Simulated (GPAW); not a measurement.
Set up this calculation in GPAW 26.7.0, as an ASE script.

- Task: equation of state
- Functional: r2SCAN
- Potentials or basis: GPAW PAW data sets (gpaw-data 1.2.1)
- Cutoff: 600 eV
- Basis: pw
- k mesh: 9 × 9 × 9
- Occupations: fermi-dirac, width 0.05 eV
- Spin: no spin polarisation
- Maxiter: 150
- Eos scales: [0.94, 0.96, 0.98, 1.0, 1.02, 1.04, 1.06]

Si:

```
CELL_PARAMETERS angstrom
-2.37137 2.37137 1.32927
2.37137 -2.37137 1.32927
2.37137 2.37137 -1.32927
ATOMIC_POSITIONS crystal
Si 0.50000 0.50000 0.00000
Si 0.25000 0.75000 0.50000
```

This isn't the form of Si at room conditions, which is diamond.

One way to write it, as run:

run.py

```python
from ase import Atoms
from ase.eos import EquationOfState
from ase.io import Trajectory
from ase.units import GPa
from gpaw import GPAW, PW

atoms = Atoms(['Si', 'Si'],
              cell=[[-2.3713723045, 2.3713723045, 1.3292653899],
                    [2.3713723045, -2.3713723045, 1.3292653899],
                    [2.3713723045, 2.3713723045, -1.3292653899]],
              scaled_positions=[[0.5, 0.5, 0.0],
                                [0.25, 0.75, 0.5]],
              pbc=True)

traj = Trajectory('eos.traj', 'w')
volumes, energies = [], []
for x in [0.94, 0.96, 0.98, 1.0, 1.02, 1.04, 1.06]:
    a = atoms.copy()
    a.set_cell(atoms.cell * x**(1 / 3), scale_atoms=True)
    calc = GPAW(mode=PW(600),
                xc='MGGA_X_R2SCAN+MGGA_C_R2SCAN',
                kpts={'size': (9, 9, 9), 'gamma': True},
                occupations={'name': 'fermi-dirac', 'width': 0.05},
                nbands=11,
                convergence={'density': 1e-05, 'energy': 1e-05},
                maxiter=150,
                txt=f'eos-{x:.2f}.txt')
    a.calc = calc
    energies.append(a.get_potential_energy(force_consistent=True))
    volumes.append(a.get_volume())
    p = -a.get_stress()[:3].mean() / GPa
    calc.write(f'eos-{x:.2f}.gpw')
    traj.write(a)
    print(f'{x:.2f} {volumes[-1]:10.4f} A^3 {energies[-1]:14.6f} eV {p:9.3f} GPa', flush=True)

v0, e0, B = EquationOfState(volumes, energies, eos='birchmurnaghan').fit()
print(f'V0 = {v0:.4f} A^3, E0 = {e0:.6f} eV, B0 = {B / GPa:.2f} GPa')
```

Potentials or basis: GPAW PAW data sets (gpaw-data 1.2.1), pw.

Command:

```console
$ OMP_NUM_THREADS=1 python run.py
```

Results of the run:

```yaml
Equilibrium_volume: "15.34 Å³/atom (rough: see the caveat)"
Bulk_modulus_at_fixed_shape_and_positions: 115 GPa (rough)
```

Caveat: the cell was scaled at fixed shape and fractional positions, which overstates the stiffness of a crystal with free parameters, most of all of layers and chains; the PAW data sets were made with another functional, which shifts forces and pressure a little.

It took 16 min on 1 thread of AMD EPYC 7R43 64-Core Processor (Zen 3), with other jobs on the host, peak memory 0.4 GiB.
